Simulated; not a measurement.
# ZrPbO3: random displacements

Method: DFT PBE, scalar-relativistic, plane waves, PAW. Cutoff 420 eV, Γ-centred 6×6×6 k-points, Gaussian smearing of 0.05 eV. Spin–orbit coupling is left out, which matters for the heavy elements here. No spin polarisation. Energies are free energies at this smearing, counted from the undisturbed cell; pressure is positive in compression.

Zero of the scan (as given, not relaxed at this level, and it needn't be the usual structure):

```
CELL_PARAMETERS angstrom
4.20893 0.00000 0.00000
0.00000 4.20893 0.00000
0.00000 0.00000 4.20893
ATOMIC_POSITIONS crystal
Zr 0.00000 0.00000 0.00000
Pb 0.50000 0.50000 0.50000
O 0.50000 0.00000 0.00000
O 0.00000 0.00000 0.50000
O 0.00000 0.50000 0.00000
```

The atoms are displaced (Å, in the unstrained cell):

| atom | ux | uy | uz |
| --- | --- | --- | --- |
| Zr1 | 0.061 | -0.026 | -0.125 |
| Pb2 | -0.018 | 0.046 | -0.032 |
| O3 | 0.060 | -0.142 | 0.122 |
| O4 | 0.109 | 0.190 | 0.086 |
| O5 | -0.212 | -0.068 | -0.051 |

Strain (Voigt, engineering shear): (0.0502, -0.0521, 0.0542, 0.0777, 0.0013, 0.0836).

**Question.** What are the energy change, the stress and the forces?

**Answer.** ΔE = 149.4 meV/atom; stress (xx, yy, zz, yz, xz, xy; compression positive) (-11.00, 4.60, -7.02, -2.45, -0.30, -5.63) GPa; gap on the mesh 1.59 eV.
| atom | Fx (eV/Å) | Fy | Fz |
| --- | --- | --- | --- |
| Zr1 | 0.21 | -0.41 | 0.64 |
| Pb2 | 0.32 | -0.10 | -0.39 |
| O3 | -0.99 | 0.16 | 0.12 |
| O4 | 0.19 | -0.56 | -0.62 |
| O5 | 0.28 | 0.91 | 0.25 |

Symmetry holds off the tilts and polar distortions that many cubic perovskites undergo.

Cost: 1 run of about 0.45 core-minutes, on Intel Xeon Platinum 8259CL (Skylake/Cascade Lake) (shared hosts).